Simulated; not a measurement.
RuSi: strain energy, fitted

RuSi, Pm-3m, a = 2.936 Å. The structure is a Materials Project entry; whether it is the stable form wasn't checked. The program: PBE, PAW, 420 eV, Γ-centred 14×14×14 mesh on 2 atoms, Gaussian smearing 0.10 eV; no spin polarisation. Series: uniaxial strain along a, with b, c and atoms relaxed; x is the strain in per cent. y is the free energy over the unstrained cell, V0 = 12.654 Å³/atom.

```
x (%) y (meV/atom)
 -6.0         72.55
 -4.0         30.45
 -2.0          7.21
  0.0          0.00
  2.0          6.57
  4.0             ?
  6.0         53.35
```

Q: Fit y = c2 x² + c3 x³ to the other rows, turn c2 into a modulus, and predict the missing energy.

A: Least squares on the rows shown. y = 1.7463 x² − 0.044218 x³. In eV per unit strain² c2 is 17.46; this is Young's modulus along the axis (E = ½ Y V0 ε²): 2 × 17.46 × 160.2 / (12.654) = 442 GPa. At x = 4.0 the fit asked for gives 25.11 meV/atom. The run gave 24.99 meV/atom, so the fit is 0.12 meV/atom too high, within the rms miss on the fitted rows (0.17 meV/atom).

Wall time of the runs with 2 atoms in the input, where recorded: PBE single point, 3.6 s; PBE cell relaxation (6 runs), 39 to 44 s each. They ran on one thread (processor not recorded). The times give a sense of scale, and aren't a controlled comparison. The program was a development build.
